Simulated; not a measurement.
**Debugging a calculation of TaAs2**

The input below was meant for crystalline TaAs2, with PBE, plane waves and PAW.

```yaml
crystal:
  lattice:
    - [4.683749572, -1.7099525662, 0.0]
    - [4.683749572, 1.7099525662, 0.0]
    - [-3.8745662758, 0.0, 6.7702717248]
  atoms:
    - { symbol: Ta, position: [0.84251006, 0.84251006, 0.80383671] }
    - { symbol: Ta, position: [0.15748994, 0.15748994, 0.19616329] }
    - { symbol: As, position: [0.13975319, 0.13975319, 0.52783753] }
    - { symbol: As, position: [0.86024681, 0.86024681, 0.47216247] }
    - { symbol: As, position: [0.5943456, 0.5943456, 0.89408287] }
    - { symbol: As, position: [0.4056544, 0.4056544, 0.10591713] }
basis:
  ecutwfc: 90
kpoints:
  mp_grid: { grid: [12, 12, 6] }
hamiltonian:
  xc: pbe
scf:
  occupations: { method: gaussian, width: 0.1 }
  max_iter: 86
output:
  forces: true
  stress: true
  eigenvalues: true
```

Command:

```bash
dft run input.yaml --threads 1 --pin off --max-ram 2560MiB --backend cpu --events-out ev --progress --plain --runs-dir out
```

The program printed (HF is the Harris–Foulkes energy, dr2 the density residual in eV):

```text
Warning: basis.ecutwfc = 90 eV is below the records' recommended 420 eV, and the density's cutoff is lower with it unless basis.ecutrho_ratio is high enough to keep the records' density cutoff: compare with a run at a higher cutoff
Pseudopotential: Ta, paw, valence charge 13, recommended cutoff 420 eV (normal)
Pseudopotential: As, paw, valence charge 15, recommended cutoff 420 eV (normal)
Crystal: 6 atoms, lattice volume = 108.446 Å³
Basis set: ecut = 90 eV, 219 PW (Γ), exchange–correlation on 32×32×50 points (8 copies of the dense FFT grid, shifted against one another)
Bands: 52, of which v1, the nominal top of the filled ones, is band 43 counted from 1 (42 counted from 0)
Symmetry: 4 space group operations
Space group: C2/m (ITA 12), of the structure as read, at distance tolerance 4.8e-5 Å
k-points: 242 of 864
Initial density: superposition of atomic densities, corrected by the library's trained network
SCF iter   1: HF=-38705.749733 eV  Δρ=5.53e-1  dr2=1.99e2
SCF iter   2: HF=-38459.490789 eV  Δρ=2.93e-1  dr2=5.47e1
SCF iter   3: HF=-38409.211386 eV  Δρ=1.35e-1  dr2=4.96e1
SCF iter   4: HF=-38398.876826 eV  Δρ=2.38e-2  dr2=6.68e-1
   ...
SCF iter   8: HF=-38398.618010 eV  Δρ=7.77e-5  dr2=8.14e-6
SCF iter   9: HF=-38398.618009 eV  Δρ=2.66e-5  dr2=2.23e-6
SCF iter  10: F=-38398.618009 eV  HF=-38398.618009 eV  Δρ=6.38e-6  dr2=8.09e-8
SCF 1 converged in 10 iterations: F = -38398.618009 eV  dr2 = 8.09e-8
SCF converged after 10 iterations
Free energy (F): -38398.618009 eV
E sigma→0 (E₀):  -38398.616374 eV
Entropy (-TS):   -0.003269 eV (-0.545 meV/atom)
Fermi energy:    13.012746 eV
--- Forces (eV/Å), atoms counted from 1 ---
  atom   1  Ta    -0.63092162     0.00000000    -2.22076550
  atom   2  Ta     0.63092162    -0.00000000     2.22076550
  atom   3  As    14.80155153    -0.00000000     3.10137446
  atom   4  As   -14.80155153     0.00000000    -3.10137446
  atom   5  As    -1.18428034    -0.00000000     4.41837469
  atom   6  As     1.18428034     0.00000000    -4.41837469
--- Stress (GPa, compression-positive) ---
     -146.267344      -0.000000      56.780144
       -0.000000      -7.693498       0.000000
       56.780143       0.000000       5.679170
  P = ⅓ Tr σ = -49.4272 GPa (-494.272 kbar)
```

Problem. The run finished without an error. What is wrong all the same?

Solution. The fault is a cutoff far under the potentials' need. The plane waves can't represent the pseudo-wavefunctions. The cure is the recommended cutoff.

The change to the input (which also takes the iteration limit of the reference run):

```diff
 basis:
-  ecutwfc: 90
+  ecutwfc: 420
 scf:
-  max_iter: 86
```

Result of the mended run: a pressure of 2.12 GPa, a largest force of 0.204 eV/Å, no gap. The faulty run's energy lay 149 eV per atom higher.

The mended run took 82 s on 1 thread of Intel(R) Xeon(R) Processor @ 2.70GHz, with other jobs on the host, peak memory 1.1 GiB.